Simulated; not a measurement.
# Defect calculation, host Te2Mo

Level of theory: DFT PBE+D3(BJ), scalar-relativistic, plane waves, PAW. Settings: 420 eV cutoff, 3×3×2 k-mesh, shifted by half a step, Gaussian smearing of 0.01 eV, collinear spin in charge 0 alone.

Host crystal, relaxed:

```
CELL_PARAMETERS angstrom
3.49697 0.00000 0.00000
-1.74849 3.02847 0.00000
0.00000 0.00000 13.70217
ATOMIC_POSITIONS crystal
Te 0.33333 0.66667 0.11737
Te 0.66667 0.33333 0.61742
Te 0.66667 0.33333 0.88263
Te 0.33333 0.66667 0.38258
Mo 0.33333 0.66667 0.75002
Mo 0.66667 0.33333 0.24998
```

Supercell of 24 atoms, rows in host cell vectors: 2 2 0; 0 -2 0; 0 0 -1. Atoms relax at the host's cell from a start displaced at random by 0.05 Å near the defect, so other minima may exist. The cell is small, so energies carry finite-size errors of tenths of an eV. The host's Kohn–Sham gap is 0.60 eV. Atoms are taken from and returned to the elements' standard states. Charged cells are corrected for image charges with the computed static dielectric tensor (mean 19.4) and aligned with the host's potential at far atoms (alignment terms reach 0.13 eV; the program doubts the alignment in some charges, where it is up to 0.13 eV). No band-filling term is added, and the Fermi level counts from the host's valence band top.

Spin-orbit coupling is left out, which matters for the bands and energies of heavy elements.

The defect is a foreign atom on a Te site at (0.333, 0.667, 0.117) of the host cell.

```tsv
charge	E_f at the valence band top (eV)	over the neutral state (eV)	moment (μB)	largest move (Å)	atoms near the site
+1	1.16	0.08	0.00	0.13	1 Mo at 2.77 Å, 2 Mo at 2.78 Å
0	1.07	0.00	0.11	0.14	3 Mo at 2.77 Å
-1	1.19	0.12	0.00	0.07	3 Mo at 2.76 Å
```

Among the charges computed the stable one is 0 at the valence band top, changing to -1 at 0.12 eV. In charge +1 the extra carrier would gain by moving to a band edge of the host, so it isn't bound in the gap. In charge +1, 0 the cell has partly filled bands: a level of the defect may be part filled, the carrier may sit in the host's bands, or levels may cross between the k points, so transitions that involve it are doubtful. Fractional moments come from partly filled bands of the small cell.

Problem. Which element is it? Judge by the nearest distance in charge 0 and covalent radii.
A. Nb
B. Cs
C. Sb
D. Rb
E. Zr

Solution. C. The nearest neighbour is Mo at 2.77 Å, and the summed covalent radii with Mo are 3.98 Å for Cs, 3.18 Å for Nb, 3.74 Å for Rb, 2.93 Å for Sb, 3.29 Å for Zr, so Sb fits best. Bonds can miss such sums by a tenth of an ångström or more.

Wall times, where recorded: PBE+D3(BJ) single point (24 atoms), 3.8 s on 4 threads; PBE+D3(BJ) cell relaxation (2 atoms), 33 s on one thread; PBE+D3(BJ) relaxation (3 runs, 24 atoms), 1.8 to 6.8 min each on 4 threads. They ran on Intel Xeon 6975P-C (Granite Rapids). Launch command of the longest: `dft run input.yaml --threads 4 --pin off --max-ram 10240MiB --backend cpu --events-out ev --progress --plain --runs-dir out`. This isn't a like-for-like benchmark. The machines were shared, and the program was a development build.
